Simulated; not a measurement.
**17O nuclear quadrupole resonance in CaH₂O₂**

Cell: a Materials Project structure (computed, not necessarily an observed phase).

Space group P2_1/c (No. 14); a = 5.3953, b = 6.0390, c = 5.9524 Å, β = 104.64°.

```
site  Wyckoff  site symmetry       x       y       z
  Ca       4e              1  0.3143  0.4298  0.6876
  H5       4e              1  0.1315  0.9974  0.7001
  H9       4e              1  0.2214  0.7216  0.9201
 O13       4e              1  0.0737  0.1217  0.7768
 O17       4e              1  0.4047  0.7385  0.9939
```

One atom of each set is listed.

All values are calculated (DFT, r2SCAN, plane waves and PAW, scalar-relativistic, 500 eV cutoff, Γ-centred 4×4×4 k-points, Fermi–Dirac smearing 0.02 eV), not measured.

17O: I = 5/2, Q = -25.58 mb (year-2017 value). Static lattice, zero field.

Sites with a gradient: O13 (4 atoms; 1 H at 0.97 Å; also 1 H at 1.82 Å, 3 Ca at 2.40–2.48 Å); O17 (4 atoms; 1 H at 0.98 Å; also 4 Ca at 2.34–2.57 Å).

(1) The simulated spectrum has lines at 1.06, 1.26, 2.09, 2.51 MHz. Sort them into the sets that belong together, and say which site each set most likely comes from.

## Answers

(1) For I = 5/2 and η = 0 the lines are 3|C_Q|/20 and twice that; η pulls their ratio below 2. O13: 1.26, 2.51 MHz (|C_Q| = 8.37 MHz, η = 0.02). O17: 1.06, 2.09 MHz (|C_Q| = 6.97 MHz, η = 0.11).

The sites follow from the calculation. At O17 and O13 V_zz points along its bond to H (within 3°) in each case. Like point charges on the first shell alone (each adding as 1/d³) would give the same order.

Time and hardware: a run of the calculation behind this (20 atoms in its input) took 48 s (wall time) on one thread of Intel Xeon Platinum 8375C (Ice Lake). Command: `dft run input.yaml --threads 1 --pin off --max-ram 2560MiB --backend cpu --events-out ev --progress --plain --runs-dir out`. The host was shared, so the time is rough. The program was a development build.
